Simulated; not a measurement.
# Mn3Si (Fm-3m): notebook, part 2 of 3

Earlier steps stand in the parts before.

## (3) Single point, PBE, collinear spin, ferromagnetic start

input.yaml reads:

```yaml
crystal:
  lattice:
    - [0.0, 2.861, 2.861]
    - [2.861, 0.0, 2.861]
    - [2.861, 2.861, 0.0]
  atoms:
    - { symbol: Mn, position: [0.75, 0.75, 0.75], spin: 1.0 }
    - { symbol: Mn, position: [0.25, 0.25, 0.25], spin: 1.0 }
    - { symbol: Mn, position: [0.5, 0.5, 0.5], spin: 1.0 }
    - { symbol: Si, position: [0.0, 0.0, 0.0] }
hamiltonian:
  xc: pbe
  pseudopotentials: { kind: paw }
magnetization:
  spin_polarized: true
  initial_magnetization: 3.0
  spin_locking: { lock_magnetization: hard }
kpoints:
  mp_grid: { grid: [7, 7, 7] }
scf:
  occupations: { method: fermi_dirac, width: 0.05 }
  lower_state_search: "off"
output:
  forces: true
  stress: true
  eigenvalues: true
  write_density: true
  write_potential: true
  elf: true
  volumetric_format: npy
```

Potentials or basis: built-in PAW.

On the command line:

```sh
dft run input.yaml --threads 2 --pin off --max-ram 5632MiB --backend cpu --events-out ev --progress --plain --runs-dir out
```

Run time: 3.3 s. Hardware: 2 threads of Arm Neoverse V1, shared host; peak memory 0.34 GiB.

The run converged. Its results:

| Item | Value |
| --- | --- |
| Free energy | -12333.3959 eV |
| Pressure | -12.0 GPa |
| Net moment | 3.00 μB per cell |
| Absolute moment | 3.07 μB per cell |
| Site moments | Mn +0.54, +1.85; Si -0.01 μB |

Caveat: the total moment is fixed, so each spin has its own Fermi level; the thresholds are loose for stress.

## (4) Single point, PBE, collinear spin, ferromagnetic start

input.yaml reads:

```yaml
crystal:
  lattice:
    - [0.0, 2.861, 2.861]
    - [2.861, 0.0, 2.861]
    - [2.861, 2.861, 0.0]
  atoms:
    - { symbol: Mn, position: [0.75, 0.75, 0.75], spin: 2.0 }
    - { symbol: Mn, position: [0.25, 0.25, 0.25], spin: 2.0 }
    - { symbol: Mn, position: [0.5, 0.5, 0.5], spin: 2.0 }
    - { symbol: Si, position: [0.0, 0.0, 0.0] }
hamiltonian:
  xc: pbe
  pseudopotentials: { kind: paw }
magnetization:
  spin_polarized: true
  initial_magnetization: 6.0
  spin_locking: { lock_magnetization: hard }
kpoints:
  mp_grid: { grid: [7, 7, 7] }
scf:
  occupations: { method: fermi_dirac, width: 0.05 }
  lower_state_search: "off"
output:
  forces: true
  stress: true
  eigenvalues: true
```

Potentials or basis: built-in PAW.

On the command line:

```sh
dft run input.yaml --threads 2 --pin off --max-ram 5632MiB --backend cpu --events-out ev --progress --plain --runs-dir out
```

Standard output:

```text
Warning: output.stress: scf.convergence.dr2_threshold = 1e-7 eV (the SCF's general default) is looser than the 4e-10 eV advised for a printed stress (1e-10 eV for each atom of the cell: 4). What an SCF threshold leaves in a stress goes as its square root, and in the free energy as the threshold itself, and one threshold admits the most on a small cell: of the crystals measured, under no hybrid functional and no lock of the moments, on runs that ended without the residual-converged pass, on stresses that held no estimate of that error, the worst erred by over 100 MPa in a component at 1e-7 eV an atom and by under 5 at 1e-10. Set scf.convergence.dr2_threshold to 4e-10 eV or tighter. The threshold is an SCF's pass mark: one that does not reach it within its budget of iterations ends unconverged, or closes short of it on a stop that the run arms, and scf.convergence.dr2_threshold's page says what that costs each kind of run
Warning: RAYON_NUM_THREADS=2 ignored (pool sized by the plan → 2); use --threads N
Engine: dft, aarch64-unknown-linux-gnu
Pseudopotentials: kind: paw
Pseudopotential: Mn, paw, valence charge 15, recommended cutoff 420 eV (normal), Mn.paw
Pseudopotential: Si, paw, valence charge 4, recommended cutoff 420 eV (normal), Si.paw
Functional definition: PBE
  parameter kappa = 0.804
  parameter beta = 0.06672455060314922
  exchange = pbe_x(kappa = kappa, mu = beta*pi^2/3)
  correlation = pbe_c(beta = beta)
Crystal: 4 atoms, lattice volume = 46.836 Å³
Basis set: ecut = 420 eV, 941 PW (Γ), exchange–correlation on 60×60×60 points (8 copies of the dense FFT grid, shifted against one another)
Bands: 33, of which v1, the nominal top of the filled ones, is band 25 counted from 1 (24 counted from 0)
Symmetry: 48 space group operations
Space group: Fm-3m (ITA 225), of the structure as read, at distance tolerance 3.6e-5 Å
Magnetic group: BNS 225.116 (UNI 1618), of the structure as read, at distance tolerance 3.6e-5 Å
k-points: 20 of 343
Non-local potential: Mn, projectors of the file, l = 0: 3, l = 1: 2, l = 2: 3, l = 3: 1
Non-local potential: Si, projectors of the file, l = 0: 2, l = 1: 2, l = 2: 2
PAW form: soft (Blöchl's): semilocal exchange-correlation on the pseudo side does not see the compensation charge
PAW one-centre angular grid: Mn, 590 points (default); XC on 64 Gauss nodes
PAW one-centre angular grid: Si, 110 points (default); XC on 64 Gauss nodes
Initial density: superposition of atomic densities (chi_scale 0.1, normalization cell)
Starting moments: Σ|m| = 6 μB on 3 of 4 sites
Initial wavefunctions: pseudopotential atomic-orbital guess
Functional: x = pbe(κ = 0.804, μ = 0.2195149727645171), c = pbe(β = 0.06672455060314922)
SCF iter   1: F=—  HF=-12332.633231 eV  |F-HF|=—  |Δ(HF+E_count)|=         —  Δρ=3.70e-2 (↑3.70e-2 ↓3.65e-2)  dr2=1.89e0  dr2_m=1.98e-1  M=6.000 μB ∫|m|=6.056 μB  β_m=0.30  ethr=3.10e-3  ⟨swp⟩=5.2  Hψ=4466  notcnv=0
preconditioner: auto → Kerker (q_TF=auto, 2.749 Å⁻¹)  [metal: Δε(μ)=0.008 eV  Ē_g=5.699 eV  σ=0.050 eV  W_gap=0.04  n_scr=14 (ndim 8)  ℏωp=27.1 eV  f_vac=0.000  D(μ)=7.39/eV (n_scr^D=112)]
spin=Collinear: Kerker preconditioning applied to the charge; magnetization (m = ρ↑ − ρ↓) channel mixes plain (no charge-response kernel on spin).
SCF iter   2: F=—  HF=-12332.741570 eV  |F-HF|=—  |Δ(HF+E_count)|=   1.08e-1  Δρ=4.46e-2 (↑4.46e-2 ↓3.51e-2)  dr2=2.58e0  dr2_m=1.18e-1  M=6.000 μB ∫|m|=6.099 μB  β_m=0.28  ethr=3.10e-3  ⟨swp⟩=2.0  Hψ=1885  notcnv=0  defer=57
SCF iter   3: F=—  HF=-12332.707022 eV  |F-HF|=—  |Δ(HF+E_count)|=   3.45e-2  Δρ=2.81e-2 (↑2.81e-2 ↓2.55e-2)  dr2=1.17e0  dr2_m=9.32e-2  M=6.000 μB ∫|m|=6.098 μB  β_m=0.24  ethr=3.10e-3  ⟨swp⟩=2.1  Hψ=1676  notcnv=0  defer=56
SCF iter   4: F=—  HF=-12332.730883 eV  |F-HF|=—  |Δ(HF+E_count)|=   2.39e-2  Δρ=1.50e-2 (↑1.32e-2 ↓1.50e-2)  dr2=2.72e-1  dr2_m=3.78e-2  M=6.000 μB ∫|m|=6.134 μB  β_m=0.32  ethr=2.39e-3  ⟨swp⟩=2.0  Hψ=1810  notcnv=0  defer=57
SCF iter   5: F=—  HF=-12332.756286 eV  |F-HF|=—  |Δ(HF+E_count)|=   2.54e-2  Δρ=4.47e-3 (↑4.10e-3 ↓4.47e-3)  dr2=1.30e-2  dr2_m=5.89e-3  M=6.000 μB ∫|m|=6.191 μB  β_m=0.66  ethr=5.55e-4  ⟨swp⟩=2.1  Hψ=2109  notcnv=0  defer=57
SCF iter   6: F=—  HF=-12332.756646 eV  |F-HF|=—  |Δ(HF+E_count)|=   3.60e-4  Δρ=2.55e-3 (↑2.55e-3 ↓1.75e-3)  dr2=9.29e-4  dr2_m=1.82e-3  M=6.000 μB ∫|m|=6.212 μB  β_m=0.83  ethr=2.66e-5  ⟨swp⟩=2.0  Hψ=2078  notcnv=0  defer=57
SCF iter   7: F=—  HF=-12332.757645 eV  |F-HF|=—  |Δ(HF+E_count)|=   1.00e-3  Δρ=1.34e-3 (↑5.58e-4 ↓1.34e-3)  dr2=4.47e-4  dr2_m=3.61e-4  M=6.000 μB ∫|m|=6.218 μB  β_m=0.91  ethr=1.90e-6  ⟨swp⟩=2.0  Hψ=2149  notcnv=0  defer=57
SCF iter   8: F=—  HF=-12332.757990 eV  |F-HF|=—  |Δ(HF+E_count)|=   3.45e-4  Δρ=1.36e-3 (↑1.36e-3 ↓6.56e-4)  dr2=1.90e-3  dr2_m=5.61e-5  M=6.000 μB ∫|m|=6.221 μB  β_m=0.96  ethr=9.12e-7  ⟨swp⟩=2.0  Hψ=1709  notcnv=0  defer=57
SCF iter   9: F=—  HF=-12332.757897 eV  |F-HF|=—  |Δ(HF+E_count)|=   9.29e-5  Δρ=4.33e-4 (↑4.33e-4 ↓9.71e-5)  dr2=1.15e-4  dr2_m=1.57e-5  M=6.000 μB ∫|m|=6.220 μB  β_m=0.90  ethr=9.12e-7  ⟨swp⟩=1.5  Hψ=1368  notcnv=0  defer=57
SCF iter  10: F=—  HF=-12332.757891 eV  |F-HF|=—  |Δ(HF+E_count)|=   6.43e-6  Δρ=1.96e-4 (↑1.96e-4 ↓2.96e-5)  dr2=1.98e-5  dr2_m=4.09e-6  M=6.000 μB ∫|m|=6.220 μB  β_m=0.95  ethr=2.35e-7  ⟨swp⟩=1.2  Hψ=1278  notcnv=0  defer=57
SCF iter  11: F=—  HF=-12332.757881 eV  |F-HF|=—  |Δ(HF+E_count)|=   9.63e-6  Δρ=3.16e-5 (↑3.16e-5 ↓9.74e-6)  dr2=8.38e-7  dr2_m=5.42e-8  M=6.000 μB ∫|m|=6.220 μB  β_m=0.93  ethr=4.03e-8  ⟨swp⟩=1.4  Hψ=1364  notcnv=0  defer=57
SCF iter  12: F=—  HF=-12332.757881 eV  |F-HF|=—  |Δ(HF+E_count)|=   1.01e-8  Δρ=1.50e-5 (↑1.50e-5 ↓1.15e-5)  dr2=2.99e-7  dr2_m=1.63e-9  M=6.000 μB ∫|m|=6.220 μB  β_m=0.70  ethr=1.71e-9  ⟨swp⟩=2.0  Hψ=1543  notcnv=0  defer=57
SCF iter  13: F=—  HF=-12332.757881 eV  |F-HF|=—  |Δ(HF+E_count)|=   2.88e-8  Δρ=9.19e-6 (↑9.19e-6 ↓6.57e-6)  dr2=1.22e-7  dr2_m=9.16e-10  M=6.000 μB ∫|m|=6.220 μB  β_m=0.85  ethr=6.10e-10  ⟨swp⟩=1.4  Hψ=1401  notcnv=0  defer=57
SCF iter  14: F=-12332.757881 eV  HF=-12332.757881 eV  |F-HF|=2.77e-9  |Δ(HF+E_count)|=   7.72e-9  Δρ=1.45e-6 (↑1.45e-6 ↓9.31e-7)  dr2=2.75e-9  dr2_m=3.70e-11  M=6.000 μB ∫|m|=6.220 μB  ethr=2.04e-10  ⟨swp⟩=6.3  Hψ=4083  notcnv=0
SCF 1 converged in 14 iterations: F = -12332.757881 eV  dr2 = 2.75e-9
SCF converged after 14 iterations
Stability checked in part: among states of this total moment the steps that led to this state did not find it unstable. No probe was made; neither looks for a lower state of another moment (fixed_total_moment; see scf.lower_state_search)
Magnetization: 6.0000 μB (27.5000 up, 21.5000 down)
Absolute magnetization: 6.2203 μB (∫|ρ↑−ρ↓|, with the PAW one-centre terms)
Spin contamination: 0.0848 ħ² per cell (⟨S²⟩ above its minimum at these occupations)
Per-site moments (μB) at R_I (Å): [(2.043064821211352, 1.0220507055937524), (2.0430648212113525, 1.0220507055937527), (1.7939800418135838, 1.0220507055937524), (-0.06508084062991079, 1.0220507055937524)]
Free energy (F): -12332.757881 eV
Harris-Foulkes:  -12332.757881 eV  (|F-HF|=2.77e-9)
Internal energy: -12332.700199 eV  (E = F + TS)
E sigma→0 (E₀):  -12332.729040 eV
Entropy (-TS):   -0.057682 eV (-14.420 meV/atom)
Fermi energy:    17.362537 (↑ 17.538951, ↓ 17.186123) eV
--- Per-component energies (eV) ---
  E_band       = -552.783571
  E_kinetic    = 967.708807
  E_local      = -5753.703314  (includes V_loc(G=0)·N_el)
  E_nonlocal   = 749.338415
  E_hartree    = 2436.888170
  E_xc         = -401.114560
  E_vxc        = -489.999951  (∫ρ·V_xc dr)
  E_paw        = -4413.550263  (= ΣΔE_a)
  E_vpaw       = -899.902246  (= ΣTr[D̂ρ^β])
  E_aug_tail   = -0.000022  (compensation charges beyond the density's cutoff)
  E_ewald      = -5918.267432
  E_smearing   = -0.057682  (= −TS)
  E_closure    = -0.000000  (closes the sum)
  Σ components = -12332.757881   (vs F -12332.757881, Δ=0.00e0)
--- Forces (eV/Å), atoms counted from 1 ---
  atom   1  Mn     0.00000000     0.00000000     0.00000000
  atom   2  Mn     0.00000000    -0.00000000     0.00000000
  atom   3  Mn     0.00000000    -0.00000000    -0.00000000
  atom   4  Si    -0.00000000     0.00000000    -0.00000000
  max |Σ_I F_I| component: 5.78e-19 eV/Å
--- Stress (GPa, compression-positive) ---
        0.299226       0.000000      -0.000000
       -0.000000       0.299226       0.000000
        0.000000       0.000000       0.299226
  P = ⅓ Tr σ = 0.2992 GPa (2.992 kbar)
--- Band table (eV; the first three rows and the last of 40) ---
  k-point 0 ↑: bands = ["-62.7250", "-62.6882", "-62.2547", "-31.5087", "-31.5087", "-31.5087", "-31.4779", "-31.4779", "-31.4779", "-30.9960", "-30.9960", "-30.9960", "6.0992", "12.9490", "12.9490", "12.9490", "13.1524", "13.1524", "15.1264", "15.1264", "15.1264", "16.7945", "16.7945", "16.7945", "17.1165", "17.1165", "17.3367", "17.3367", "20.7246", "21.3623", "21.3623", "21.3623", "23.2199"]
  k-point 1 ↑: bands = ["-62.7222", "-62.6894", "-62.2563", "-31.5262", "-31.5142", "-31.5142", "-31.4754", "-31.4754", "-31.4575", "-31.0001", "-30.9931", "-30.9931", "6.3680", "12.6837", "12.7806", "12.7806", "13.5314", "13.5314", "15.0390", "15.0667", "15.0667", "16.3907", "16.5312", "16.5312", "17.0821", "17.0821", "17.4357", "17.4357", "20.2917", "21.3176", "21.3176", "21.5018", "23.0073"]
  k-point 2 ↑: bands = ["-62.7151", "-62.6930", "-62.2599", "-31.5324", "-31.5243", "-31.5243", "-31.4720", "-31.4720", "-31.4483", "-31.0058", "-30.9867", "-30.9867", "7.1124", "11.9222", "12.7393", "12.7393", "14.0944", "14.0944", "14.6016", "14.9464", "14.9464", "16.0479", "16.0515", "16.0515", "17.0363", "17.0363", "17.4692", "17.4692", "19.0532", "21.1270", "21.2525", "21.2525", "22.6858"]
  k-point 19 ↓: bands = ["-60.4201", "-60.4195", "-60.2301", "-29.4245", "-29.3587", "-29.3062", "-29.2923", "-29.1895", "-29.1806", "-28.9765", "-28.9570", "-28.9273", "8.8207", "12.1583", "12.3130", "13.7160", "14.8792", "15.9091", "15.9860", "16.3611", "16.9143", "17.0197", "17.1798", "17.8512", "18.8276", "19.0383", "19.0691", "19.2723", "19.6520", "19.7576", "19.8708", "23.6466", "25.5357"]
```

Wall time 2.7 s (2 threads of Arm Neoverse V1, shared host); peak memory 0.33 GiB.

Results:

```
Free energy     : -12332.7579 eV
Pressure        : 0.3 GPa
Net moment      : 6.00 μB per cell
Absolute moment : 6.22 μB per cell
Site moments    : Mn +2.04, +1.79; Si -0.07 μB
```

Caveat: the total moment is fixed, so each spin has its own Fermi level; the thresholds are loose for stress.

(Continued in part 3 of 3.)
